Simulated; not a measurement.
# NaMgAs: properties at the relaxed cell

The task, for NaMgAs: compare with the cell as listed and compute the optical spectrum.

Method: DFT PBE, scalar-relativistic, plane waves, PAW.

## 1. Starting point

The structure is tetragonal, space group P4/nmm (No. 129). Conventional cell: a = 4.421 Å, b = 4.421 Å, c = 7.186 Å, α = 90.00°, β = 90.00°, γ = 90.00°. Na (site symmetry 4mm) has 5 As at 2.99 to 3.30 Å and 4 Mg at 3.44 Å as nearest neighbours. Mg (site symmetry -4m2) has 4 As at 2.71 Å as nearest neighbours. As (site symmetry 4mm) is surrounded by 4 Mg at 2.71 Å and 5 Na at 2.99 to 3.30 Å.

Coordinates:

```cif
data_structure
_symmetry_space_group_name_H-M 'P 1'
_symmetry_Int_Tables_number 1
_cell_length_a 4.4205
_cell_length_b 4.4205
_cell_length_c 7.1865
_cell_angle_alpha 90.000
_cell_angle_beta 90.000
_cell_angle_gamma 90.000
_cell_volume 140.43
loop_
_atom_site_label
_atom_site_type_symbol
_atom_site_fract_x
_atom_site_fract_y
_atom_site_fract_z
_atom_site_occupancy
Na1 Na 0.50000 0.00000 0.63359 1
Na2 Na 0.00000 0.50000 0.36641 1
Mg1 Mg 0.00000 0.00000 0.00000 1
Mg2 Mg 0.50000 0.50000 0.00000 1
As1 As 0.50000 0.00000 0.21733 1
As2 As 0.00000 0.50000 0.78267 1
```

This cell was relaxed beforehand with the same method: volume 23.41 Å³/atom, gap on the mesh 0.95 eV.

## 2. The cell as listed, for comparison

Input file input.yaml:

```yaml
crystal:
  lattice:
    - [4.417, 0.0, 0.0]
    - [0.0, 4.417, 0.0]
    - [0.0, 0.0, 7.13]
  atoms:
    - { symbol: Na, position: [0.5, 0.0, 0.63048] }
    - { symbol: Na, position: [0.0, 0.5, 0.36952] }
    - { symbol: Mg, position: [0.0, 0.0, 0.0] }
    - { symbol: Mg, position: [0.5, 0.5, 0.0] }
    - { symbol: As, position: [0.5, 0.0, 0.21441] }
    - { symbol: As, position: [0.0, 0.5, 0.78559] }
basis:
  ecutwfc: 420
kpoints:
  mp_grid: { grid: [6, 6, 4] }
hamiltonian:
  xc: pbe
scf:
  occupations: { method: gaussian, width: 0.02 }
output:
  forces: true
  stress: true
  eigenvalues: true
  populations: true
```

Started as:

```bash
$ dft run input.yaml --threads 1 --pin off --max-ram 2560MiB --backend cpu --events-out ev --progress --plain --runs-dir out
```

Output (excerpt; [...] marks lines left out):

```text
Warning: RAYON_NUM_THREADS=1 ignored (pool sized by the plan → 1); use --threads N
[...]
Pseudopotentials: kind: paw
Pseudopotential: Na, paw, valence charge 9, recommended cutoff 420 eV (normal), Na.paw
Pseudopotential: Mg, paw, valence charge 10, recommended cutoff 420 eV (normal), Mg.paw
Pseudopotential: As, paw, valence charge 15, recommended cutoff 420 eV (normal), As.paw
Functional definition: PBE
[...]
Crystal: 6 atoms, lattice volume = 139.106 Å³
Basis set: ecut = 420 eV, 2711 PW (Γ), exchange–correlation on 60×60×96 points (8 copies of the dense FFT grid, shifted against one another)
Bands: 41, of which v1, the nominal top of the filled ones, is band 34 counted from 1 (33 counted from 0)
Symmetry: 16 space group operations
Space group: P4/nmm (ITA 129), of the structure as read, at distance tolerance 5.2e-5 Å
k-points: 30 of 144
[...]
SCF iter   1: F=—  HF=-16536.560117 eV  |F-HF|=—  |Δ(HF+E_count)|=         —  Δρ=1.68e-3  dr2=7.47e-3  ethr=1.77e-3  ⟨swp⟩=7.0  Hψ=4876  notcnv=0
[...]
SCF iter   7: F=-16536.556392 eV  HF=-16536.556392 eV  |F-HF|=8.60e-9  |Δ(HF+E_count)|=   1.18e-7  Δρ=3.21e-6  dr2=1.62e-8  ethr=1.47e-10  ⟨swp⟩=8.7  Hψ=5206  notcnv=0
[...]
SCF converged after 7 iterations
Free energy (F): -16536.556392 eV
[...]
E sigma→0 (E₀):  -16536.556392 eV
Fermi energy:    5.844071 eV
[...]
--- Forces (eV/Å), atoms counted from 1 ---
  atom   1  Na     0.00000000     0.00000000     0.04374310
  atom   2  Na     0.00000000     0.00000000    -0.04374310
  atom   3  Mg     0.00000000     0.00000000     0.00000000
  atom   4  Mg     0.00000000     0.00000000    -0.00000000
  atom   5  As     0.00000000     0.00000000     0.16886414
  atom   6  As     0.00000000     0.00000000    -0.16886414
[...]
--- Stress (GPa, compression-positive) ---
        0.506799       0.000000       0.000000
        0.000000       0.506799       0.000000
        0.000000       0.000000       0.753390
  P = ⅓ Tr σ = 0.5890 GPa (5.890 kbar)
--- Band table (eV; the first three rows and the last of 30) ---
[...]
--- Löwdin populations: 6 sites ---
  site symbol       q [e]
     0     Na      8.4097
     1     Na      8.4097
     2     Mg      8.6950
     3     Mg      8.6950
     4     As     16.6638
     5     As     16.6638
  spilling = 0.006808 (of n_electrons = 68.000000)
```

It took 11 s on 1 thread of Arm Neoverse V1, shared host; peak memory 0.43 GiB.

Per atom:

| atom | Löwdin electrons |
| --- | --- |
| Na1 | 8.41 |
| Na2 | 8.41 |
| Mg3 | 8.69 |
| Mg4 | 8.69 |
| As5 | 16.66 |
| As6 | 16.66 |

The Löwdin counts miss 0.46 of the 68 electrons, which the atomic orbitals do not span, so they are no charges.

## 3. The listed cell with its atoms relaxed

input.yaml, as its differences from that of step 2:

```diff
@@ -24,2 +24,9 @@
   eigenvalues: true
-  populations: true
+  write_density: true
+  write_potential: true
+  elf: true
+  volumetric_format: npy
+relax:
+  adjacent_minimum: "off"
+  f_tol: 0.01
+  max_steps: 40
```

Started as:

```bash
$ dft run input.yaml --threads 1 --pin off --max-ram 2560MiB --backend cpu --events-out ev --progress --plain --runs-dir out
```

Output:

```text
Warning: output.stress: scf.convergence.dr2_threshold = 1e-7 eV (the SCF's general default) is looser than the 6e-10 eV advised for a printed stress (1e-10 eV for each atom of the cell: 6). What an SCF threshold leaves in a stress goes as its square root, and in the free energy as the threshold itself, and one threshold admits the most on a small cell: of the crystals measured, under no hybrid functional and no lock of the moments, on runs that ended without the residual-converged pass, on stresses that held no estimate of that error, the worst erred by over 100 MPa in a component at 1e-7 eV an atom and by under 5 at 1e-10. Every solve of this run answers to scf.convergence.dr2_threshold, and the tensor of one is reported: a single SCF on the reported geometry and on this run's grids (its basis.xc_grid and basis.ecutrho_ratio typed), with scf.convergence.dr2_threshold at 6e-10 eV or tighter, prints it and tightens no other solve. Else set scf.convergence.dr2_threshold to 6e-10 eV or tighter. The threshold is an SCF's pass mark: one that does not reach it within its budget of iterations ends unconverged, or closes short of it on a stop that the run arms, and scf.convergence.dr2_threshold's page says what that costs each kind of run
Warning: RAYON_NUM_THREADS=1 ignored (pool sized by the plan → 1); use --threads N
Engine: dft, aarch64-unknown-linux-gnu
[... 5 set-up lines as earlier in the session ...]
  parameter kappa = 0.804
  parameter beta = 0.06672455060314922
  exchange = pbe_x(kappa = kappa, mu = beta*pi^2/3)
  correlation = pbe_c(beta = beta)
Crystal: 6 atoms, lattice volume = 139.106 Å³
Basis set: ecut = 420 eV, 2711 PW (Γ), exchange–correlation on 60×60×96 points (8 copies of the dense FFT grid, shifted against one another)
Bands: 41, of which v1, the nominal top of the filled ones, is band 34 counted from 1 (33 counted from 0)
[... 2 set-up lines as earlier in the session ...]
k-points: 30 of 144
Non-local potential: Na, projectors of the file, l = 0: 3, l = 1: 2, l = 2: 1
Non-local potential: Mg, projectors of the file, l = 0: 3, l = 1: 2, l = 2: 1
Non-local potential: As, projectors of the file, l = 0: 2, l = 1: 2, l = 2: 3, l = 3: 1
PAW form: soft (Blöchl's): semilocal exchange-correlation on the pseudo side does not see the compensation charge
PAW one-centre angular grid: Na, 110 points (default); XC on 64 Gauss nodes
PAW one-centre angular grid: Mg, 110 points (default); XC on 64 Gauss nodes
PAW one-centre angular grid: As, 590 points (default); XC on 64 Gauss nodes
Initial density: superposition of atomic densities (neutral atoms: chi_scale 0, normalization atom), corrected by the library's trained network
Initial wavefunctions: pseudopotential atomic-orbital guess
Functional: x = pbe(κ = 0.804, μ = 0.2195149727645171), c = pbe(β = 0.06672455060314922)
SCF iter   1: F=—  HF=-16536.560117 eV  |F-HF|=—  |Δ(HF+E_count)|=         —  Δρ=1.68e-3  dr2=7.47e-3  ethr=1.77e-3  ⟨swp⟩=7.0  Hψ=4876  notcnv=0
preconditioner: auto → Resta (q_TF=auto, 2.422 Å⁻¹)  ε∞=3.5  [insulator: Δε(μ)=0.978 eV  Ē_g=7.898 eV  σ=0.020 eV  W_gap=1.00  n_scr=36 (ndim 8)  ℏωp=12.6 eV  f_vac=0.074  D(μ)=0.00/eV (n_scr^D=0)  ε∞_Penn≈3.5]
SCF iter   2: F=—  HF=-16536.556412 eV  |F-HF|=—  |Δ(HF+E_count)|=   3.70e-3  Δρ=9.29e-4  dr2=2.06e-3  ethr=1.10e-5  ⟨swp⟩=2.0  Hψ=2307  notcnv=0  defer=55
SCF iter   3: F=—  HF=-16536.556387 eV  |F-HF|=—  |Δ(HF+E_count)|=   2.50e-5  Δρ=2.74e-4  dr2=1.56e-4  ethr=3.03e-6  ⟨swp⟩=2.0  Hψ=1558  notcnv=0  defer=55
SCF iter   4: F=—  HF=-16536.556386 eV  |F-HF|=—  |Δ(HF+E_count)|=   9.39e-7  Δρ=1.04e-4  dr2=1.86e-5  ethr=2.29e-7  ⟨swp⟩=2.0  Hψ=2017  notcnv=0  defer=55
SCF iter   5: F=—  HF=-16536.556393 eV  |F-HF|=—  |Δ(HF+E_count)|=   7.01e-6  Δρ=3.12e-5  dr2=1.95e-6  ethr=2.74e-8  ⟨swp⟩=2.0  Hψ=2064  notcnv=0  defer=55
SCF iter   6: F=-16536.556392 eV  HF=-16536.556392 eV  |F-HF|=3.59e-7  |Δ(HF+E_count)|=   8.95e-7  Δρ=1.27e-5  dr2=3.99e-7  ethr=2.87e-9  ⟨swp⟩=13.6  Hψ=10873  notcnv=0
SCF 1 converged in 6 iterations: F = -16536.556392 eV  dr2 = 3.99e-7
relax step   1: F+E_penalty+E_count = -16536.55639176 eV  Δ(F+E_penalty+E_count) = +0.000e0 eV  max|allowed force component| = 1.691e-1 eV/Å  Δτ_max = 0.0000 Å  (6 SCF iters, dr2 threshold 2.50e-6 eV, accepted)
Initial density: handed on by an earlier stage of this run
Initial wavefunctions: those handed on with the density
iter 1 solved again at ethr=7.24e-6 eV; its pass at ethr=3.10e-3 eV (dr2=4.92e-3 eV) is discarded
SCF iter   1: F=—  HF=-16536.562972 eV  |F-HF|=—  |Δ(HF+E_count)|=         —  Δρ=2.14e-3  dr2=5.45e-3  ethr=7.24e-6  ⟨swp⟩=2.0  Hψ=3788  notcnv=0  defer=60
preconditioner: auto → Resta (q_TF=auto, 2.422 Å⁻¹)  ε∞=3.5  [insulator: Δε(μ)=0.990 eV  Ē_g=7.897 eV  σ=0.020 eV  W_gap=1.00  n_scr=36 (ndim 8)  ℏωp=12.6 eV  f_vac=0.071  D(μ)=0.00/eV (n_scr^D=0)  ε∞_Penn≈3.5]
SCF iter   2: F=—  HF=-16536.561559 eV  |F-HF|=—  |Δ(HF+E_count)|=   1.41e-3  Δρ=1.05e-3  dr2=9.06e-4  ethr=7.24e-6  ⟨swp⟩=2.0  Hψ=1484  notcnv=0  defer=60
SCF iter   3: F=—  HF=-16536.561376 eV  |F-HF|=—  |Δ(HF+E_count)|=   1.83e-4  Δρ=2.05e-4  dr2=4.93e-5  ethr=1.33e-6  ⟨swp⟩=2.0  Hψ=2004  notcnv=0  defer=60
SCF iter   4: F=—  HF=-16536.561373 eV  |F-HF|=—  |Δ(HF+E_count)|=   3.40e-6  Δρ=4.05e-5  dr2=3.11e-6  ethr=7.26e-8  ⟨swp⟩=2.0  Hψ=1890  notcnv=0  defer=60
SCF iter   5: F=-16536.561370 eV  HF=-16536.561370 eV  |F-HF|=2.02e-7  |Δ(HF+E_count)|=   2.82e-6  Δρ=1.92e-5  dr2=7.05e-7  ethr=2.63e-9  ⟨swp⟩=14.7  Hψ=10883  notcnv=0
SCF 2 converged in 5 iterations: F = -16536.561370 eV  dr2 = 7.05e-7
relax step   2: F+E_penalty+E_count = -16536.56136986 eV  Δ(F+E_penalty+E_count) = -4.978e-3 eV  max|allowed force component| = 4.826e-2 eV/Å  Δτ_max = 0.0318 Å  (5 SCF iters, dr2 threshold 1.79e-6 eV, accepted)
SCF iter   1: F=—  HF=-16536.561716 eV  |F-HF|=—  |Δ(HF+E_count)|=         —  Δρ=3.64e-4  dr2=1.08e-4  ethr=2.39e-6  ⟨swp⟩=3.0  Hψ=2223  notcnv=0  defer=60
preconditioner: auto → Resta (q_TF=auto, 2.422 Å⁻¹)  ε∞=3.5  [insulator: Δε(μ)=0.998 eV  Ē_g=7.903 eV  σ=0.020 eV  W_gap=1.00  n_scr=36 (ndim 8)  ℏωp=12.6 eV  f_vac=0.072  D(μ)=0.00/eV (n_scr^D=0)  ε∞_Penn≈3.5]
SCF iter   2: F=—  HF=-16536.561763 eV  |F-HF|=—  |Δ(HF+E_count)|=   4.75e-5  Δρ=1.86e-4  dr2=2.91e-5  ethr=1.59e-7  ⟨swp⟩=2.0  Hψ=1513  notcnv=0  defer=60
SCF iter   3: F=-16536.561755 eV  HF=-16536.561755 eV  |F-HF|=2.87e-8  |Δ(HF+E_count)|=   8.12e-6  Δρ=1.23e-5  dr2=1.33e-7  ethr=2.14e-10  ⟨swp⟩=12.8  Hψ=9678  notcnv=0
SCF 3 converged in 3 iterations: F = -16536.561755 eV  dr2 = 1.33e-7
relax step   3: F+E_penalty+E_count = -16536.56175495 eV  Δ(F+E_penalty+E_count) = -3.851e-4 eV  max|allowed force component| = 1.014e-2 eV/Å  Δτ_max = 0.0058 Å  (3 SCF iters, dr2 threshold 1.46e-7 eV, accepted)
SCF iter   1: F=—  HF=-16536.561756 eV  |F-HF|=—  |Δ(HF+E_count)|=         —  Δρ=2.09e-4  dr2=8.03e-5  ethr=6.20e-7  ⟨swp⟩=3.0  Hψ=2334  notcnv=0  defer=60
preconditioner: auto → Resta (q_TF=auto, 2.422 Å⁻¹)  ε∞=3.5  [insulator: Δε(μ)=0.999 eV  Ē_g=7.903 eV  σ=0.020 eV  W_gap=1.00  n_scr=36 (ndim 8)  ℏωp=12.6 eV  f_vac=0.072  D(μ)=0.00/eV (n_scr^D=0)  ε∞_Penn≈3.5]
SCF iter   2: F=—  HF=-16536.561804 eV  |F-HF|=—  |Δ(HF+E_count)|=   4.80e-5  Δρ=1.09e-4  dr2=1.54e-5  ethr=1.18e-7  ⟨swp⟩=1.5  Hψ=1490  notcnv=0  defer=60
SCF iter   3: F=—  HF=-16536.561798 eV  |F-HF|=—  |Δ(HF+E_count)|=   5.86e-6  Δρ=1.44e-5  dr2=3.57e-7  ethr=2.26e-8  ⟨swp⟩=2.0  Hψ=1584  notcnv=0  defer=60
SCF iter   4: F=-16536.561798 eV  HF=-16536.561798 eV  |F-HF|=9.40e-9  |Δ(HF+E_count)|=   1.06e-7  Δρ=3.15e-6  dr2=1.57e-8  ethr=1.47e-10  ⟨swp⟩=11.9  Hψ=8375  notcnv=0
SCF 4 converged in 4 iterations: F = -16536.561798 eV  dr2 = 1.57e-8
relax step   4: F+E_penalty+E_count = -16536.56179753 eV  Δ(F+E_penalty+E_count) = -4.258e-5 eV  max|allowed force component| = 2.552e-4 eV/Å  Δτ_max = 0.0039 Å  (4 SCF iters, accepted)
SCF converged after 4 iterations
Free energy (F): -16536.561798 eV
Harris-Foulkes:  -16536.561798 eV  (|F-HF|=9.40e-9)
Internal energy: -16536.561798 eV  (E = F + TS)
E sigma→0 (E₀):  -16536.561798 eV
Fermi energy:    5.842863 eV
--- Per-component energies (eV) ---
  E_band       = -1671.478559
  E_kinetic    = 600.923971
  E_local      = -9993.203004  (includes V_loc(G=0)·N_el)
  E_nonlocal   = -920.128730
  E_hartree    = 4324.265095
  E_xc         = -295.851397
  E_vxc        = -335.560962  (∫ρ·V_xc dr)
  E_paw        = -4781.744080  (= ΣΔE_a)
  E_vpaw       = 327.962636  (= ΣTr[D̂ρ^β])
  E_aug_tail   = -0.000034  (compensation charges beyond the density's cutoff)
  E_ewald      = -5470.823617
  E_smearing   = -0.000000  (= −TS)
  E_closure    = -0.000000  (closes the sum)
  Σ components = -16536.561798   (vs F -16536.561798, Δ=0.00e0)
--- Forces (eV/Å), atoms counted from 1 ---
  atom   1  Na     0.00000000     0.00000000     0.00025519
  atom   2  Na     0.00000000     0.00000000    -0.00025519
  atom   3  Mg     0.00000000     0.00000000     0.00000000
  atom   4  Mg     0.00000000     0.00000000     0.00000000
  atom   5  As    -0.00000000     0.00000000     0.00011063
  atom   6  As    -0.00000000     0.00000000    -0.00011063
  max |Σ_I F_I| component: 1.08e-19 eV/Å
--- Stress (GPa, compression-positive) ---
        0.223166       0.000000       0.000000
        0.000000       0.223166       0.000000
        0.000000       0.000000       0.540499
  P = ⅓ Tr σ = 0.3289 GPa (3.289 kbar)
--- Band table (eV; the first three rows and the last of 30) ---
  k-point 0: bands = ["-69.8337", "-69.8311", "-46.5879", "-46.5863", "-36.5960", "-36.5960", "-36.5907", "-36.5864", "-36.5762", "-36.5762", "-28.5710", "-28.5710", "-28.5708", "-28.5708", "-28.5687", "-28.5687", "-28.5681", "-28.5678", "-28.5637", "-28.5635", "-18.5167", "-18.5097", "-18.5097", "-18.5084", "-18.4960", "-18.4960", "-4.8387", "-3.9481", "2.0542", "4.0350", "4.0350", "4.8998", "5.3435", "5.3435", "6.3419", "7.0073", "8.0550", "10.1132", "10.5348", "10.5348", "11.4222"]
  k-point 1: bands = ["-69.8337", "-69.8311", "-46.5879", "-46.5863", "-36.5960", "-36.5960", "-36.5907", "-36.5864", "-36.5762", "-36.5762", "-28.5710", "-28.5710", "-28.5708", "-28.5708", "-28.5688", "-28.5687", "-28.5681", "-28.5678", "-28.5637", "-28.5635", "-18.5166", "-18.5097", "-18.5097", "-18.5085", "-18.4960", "-18.4960", "-4.7954", "-4.0112", "2.2736", "4.0729", "4.0729", "4.2067", "5.2597", "5.2597", "6.9332", "7.3885", "8.1648", "9.7382", "10.3740", "10.8876", "10.8876"]
  k-point 2: bands = ["-69.8337", "-69.8311", "-46.5879", "-46.5863", "-36.5960", "-36.5960", "-36.5907", "-36.5864", "-36.5762", "-36.5762", "-28.5709", "-28.5709", "-28.5708", "-28.5708", "-28.5688", "-28.5687", "-28.5681", "-28.5678", "-28.5637", "-28.5635", "-18.5165", "-18.5097", "-18.5097", "-18.5086", "-18.4960", "-18.4960", "-4.7445", "-4.0815", "2.6287", "3.5720", "4.1154", "4.1154", "5.1732", "5.1732", "7.2788", "8.0085", "8.3171", "9.3843", "9.5367", "11.4809", "11.4809"]
  k-point 29: bands = ["-69.8324", "-69.8324", "-46.5870", "-46.5870", "-36.5985", "-36.5985", "-36.5885", "-36.5885", "-36.5743", "-36.5743", "-28.5713", "-28.5713", "-28.5708", "-28.5708", "-28.5685", "-28.5685", "-28.5674", "-28.5674", "-28.5637", "-28.5637", "-18.5148", "-18.5148", "-18.5119", "-18.5119", "-18.4967", "-18.4967", "-3.8398", "-3.8398", "2.0912", "2.0912", "3.4834", "3.4834", "3.6092", "3.6092", "7.9496", "7.9496", "9.9412", "9.9412", "9.9675", "9.9675", "10.7702"]
--- Relaxed structure (4 steps of the walk, 4 accepted, 0 SCFs on fresh bases) ---
  F+E_penalty+E_count = -16536.56179753 eV   max|allowed force component| = 2.552e-4 eV/Å
  atoms:
    - { symbol: Na, position: [0.5, 8.516146530747838e-37, 0.6339072881182249] }
    - { symbol: Na, position: [1.637938849413834e-35, 0.5, 0.3660927118817751] }
    - { symbol: Mg, position: [-1.938842693500258e-35, -1.1922605143046977e-36, 1.4192454805794353e-19] }
    - { symbol: Mg, position: [0.5, 0.5, 1.4192454805794353e-19] }
    - { symbol: As, position: [0.5, 8.516146530747838e-37, 0.21801162988891018] }
    - { symbol: As, position: [-6.529045673573345e-37, 0.5, 0.7819883701110898] }
```

Wall time 38 s (1 thread of Arm Neoverse V1, shared host); peak memory 0.44 GiB.

The steps of the relaxation:

```
step  energy from step 1 (eV/cell)  largest force component (eV/Å)
   1                        0.0000                          0.1691
   2                       -0.0050                          0.0483
   3                       -0.0054                          0.0101
   4                       -0.0054                          0.0003
```

Step 1 is the start.

Density in a lattice plane of the grid's cell (edges 4.42 and 7.13 Å, at 0.000 of the third edge), which holds Na and Mg and As.

Ten even steps from '0' (0.01 e/Å³) to '9' (31.42 e/Å³):
```
31000000000001
00000000000000
00000000000000
00000000000000
00000000000000
00000011100000
00000035300000
00000024200000
00000000000000
00000000000000
00000000000000
00000000000000
00000000000000
00000001000000
00000036300000
00000048400000
00000012100000
00000000000000
31000000000001
94000000000004
```
Columns run along the first of these edges and rows up along the second, over one cell in 14 and 20 even steps from the bottom left corner. Atoms in the plane (fractional): Na at (0.50, 0.63), Mg at (1.00, 0.00), As at (0.50, 0.22).

ELF in the same plane.

Values, 12 rows by 8 columns:
```
0.37 0.09 0.10 0.20 0.21 0.20 0.10 0.09
0.10 0.14 0.13 0.05 0.02 0.05 0.13 0.14
0.15 0.14 0.04 0.06 0.32 0.06 0.04 0.14
0.08 0.07 0.02 0.59 0.36 0.59 0.02 0.07
0.05 0.03 0.02 0.56 0.50 0.56 0.02 0.03
0.03 0.04 0.04 0.02 0.06 0.02 0.04 0.04
0.05 0.16 0.54 0.73 0.76 0.73 0.54 0.16
0.08 0.35 0.73 0.73 0.71 0.73 0.73 0.35
0.15 0.49 0.71 0.49 0.17 0.49 0.71 0.49
0.10 0.48 0.74 0.53 0.19 0.53 0.74 0.48
0.37 0.09 0.62 0.68 0.61 0.68 0.62 0.09
0.18 0.38 0.16 0.53 0.55 0.53 0.16 0.38
```
Columns run along the first of these edges and rows up along the second, over one cell in 8 and 12 even steps from the bottom left corner. Atoms in the plane (fractional): Na at (0.50, 0.63), Mg at (1.00, 0.00), As at (0.50, 0.22).

Both are smooth fields of the valence electrons: close to the nuclei they are not physical.

Maxima of ELF outside the ion cores: 0.80 on the As–Na line, 1.2 Å from As; 0.76 on the As–Mg line, 1.3 Å from As.

[end of part 1 of 2]
